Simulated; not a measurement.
Input and command of a calculation (plane waves; scalar-relativistic PAW potentials unless the input names others):

```yaml
crystal:
  lattice:
    - [0.0, 3.4139291486, 3.4139291486]
    - [3.4139291486, 0.0, 3.4139291486]
    - [3.4139291486, 3.4139291486, 0.0]
  atoms:
    - { symbol: Li, position: [0.0, 0.0, 0.0] }
    - { symbol: Li, position: [0.25, 0.25, 0.25] }
    - { symbol: In, position: [0.5, 0.5, 0.5] }
    - { symbol: In, position: [0.75, 0.75, 0.75] }
basis:
  ecutwfc: 500
kpoints:
  mp_grid: { grid: [12, 12, 12] }
hamiltonian:
  xc: r2scan
scf:
  occupations: { method: gaussian, width: 0.1 }
  initial_density: { chi_scale: 0.1 }
  algorithm: density_mixing
output:
  forces: true
  eigenvalues: true
  stress: true
```

```bash
dft run input.yaml --threads 1 --pin off --max-ram 2560MiB --backend cpu --events-out ev --progress --plain --runs-dir out
```

Abridged log:
```
Basis set: ecut = 500 eV, 1989 PW (Γ), exchange–correlation on 144×144×144 points (64 copies of the dense FFT grid, shifted against one another)
Bands: 20, of which v1, the nominal top of the filled ones, is band 16 counted from 1 (15 counted from 0)
Symmetry: 48 space group operations
k-points: 72 of 1728
SCF iter   1: F=—  HF=-11635.284949 eV  |F-HF|=—  |Δ(HF+E_count)|=         —  Δρ=2.47e-2  dr2=5.70e-1  dr2_τ=9.20e-3  ethr=1.75e-3  ⟨swp⟩=1.0  Hψ=9103  notcnv=0
SCF iter   2: F=—  HF=-11635.303748 eV  |F-HF|=—  |Δ(HF+E_count)|=   1.88e-2  Δρ=1.66e-2  dr2=1.81e-1  dr2_τ=3.11e-3  ethr=1.75e-3  ⟨swp⟩=3.0  Hψ=2733  notcnv=0
SCF iter   3: F=—  HF=-11635.328516 eV  |F-HF|=—  |Δ(HF+E_count)|=   2.48e-2  Δρ=3.41e-3  dr2=7.82e-3  dr2_τ=2.87e-4  ethr=5.64e-4  ⟨swp⟩=3.0  Hψ=2699  notcnv=0  defer=3
SCF iter   4: F=—  HF=-11635.333849 eV  |F-HF|=—  |Δ(HF+E_count)|=   5.33e-3  Δρ=7.56e-4  dr2=4.69e-4  dr2_τ=5.81e-6  ethr=2.44e-5  ⟨swp⟩=2.8  Hψ=2587  notcnv=0  defer=3
SCF iter   5: F=—  HF=-11635.334851 eV  |F-HF|=—  |Δ(HF+E_count)|=   1.00e-3  Δρ=2.51e-4  dr2=1.30e-4  dr2_τ=4.01e-7  ethr=1.47e-6  ⟨swp⟩=2.8  Hψ=2446  notcnv=0  defer=3
SCF iter   6: F=—  HF=-11635.334898 eV  |F-HF|=—  |Δ(HF+E_count)|=   4.72e-5  Δρ=6.99e-5  dr2=8.45e-6  dr2_τ=4.60e-8  ethr=4.06e-7  ⟨swp⟩=2.0  Hψ=1754  notcnv=0  defer=3
SCF iter   7: F=—  HF=-11635.334900 eV  |F-HF|=—  |Δ(HF+E_count)|=   2.12e-6  Δρ=1.89e-5  dr2=2.33e-7  dr2_τ=5.45e-9  ethr=2.64e-8  ⟨swp⟩=2.0  Hψ=2422  notcnv=0  defer=3
SCF iter   8: F=-11635.334901 eV  HF=-11635.334901 eV  |F-HF|=2.14e-8  |Δ(HF+E_count)|=   3.48e-7  Δρ=4.13e-6  dr2=1.23e-8  dr2_τ=1.90e-10  ethr=3.13e-10  ⟨swp⟩=6.5  Hψ=6242  notcnv=0
SCF 1 converged in 8 iterations: F = -11635.334901 eV  dr2 = 1.23e-8
SCF converged after 8 iterations
Free energy (F): -11635.334901 eV
Harris-Foulkes:  -11635.334901 eV  (|F-HF|=2.14e-8)
Internal energy: -11635.331130 eV  (E = F + TS)
E sigma→0 (E₀):  -11635.333015 eV
Entropy (-TS):   -0.003771 eV (-0.943 meV/atom)
Fermi energy:    8.477980 eV
--- Forces (eV/Å), atoms counted from 1 ---
  atom   1  Li     0.00000000     0.00000000     0.00000000
  atom   2  Li     0.00000000     0.00000000     0.00000000
  atom   3  In     0.00000000     0.00000000     0.00000000
  atom   4  In     0.00000000     0.00000000     0.00000000
--- Stress (GPa, compression-positive) ---
       -0.010171       0.000000       0.000000
        0.000000      -0.010171       0.000000
        0.000000       0.000000      -0.010171
  P = ⅓ Tr σ = -0.0102 GPa (-0.102 kbar)
```

Apart from outputs and empty bands, the input differs from a reference run on usual settings in scf.initial_density.chi_scale: not typed → 0.1; scf.algorithm: not typed → "density_mixing". The reference, at the same geometry, gave pressure -0.01 GPa, largest force 0.000 eV/Å, no gap on the mesh. This run converged in 8 SCF iterations with an energy at zero smearing within 0.01 meV/atom of the reference's, pressure -0.01 GPa, largest force 0.000 eV/Å, no gap on the mesh.

The run took 18 s on 1 thread of Arm Neoverse V1, with other jobs on the host, peak memory 0.6 GiB.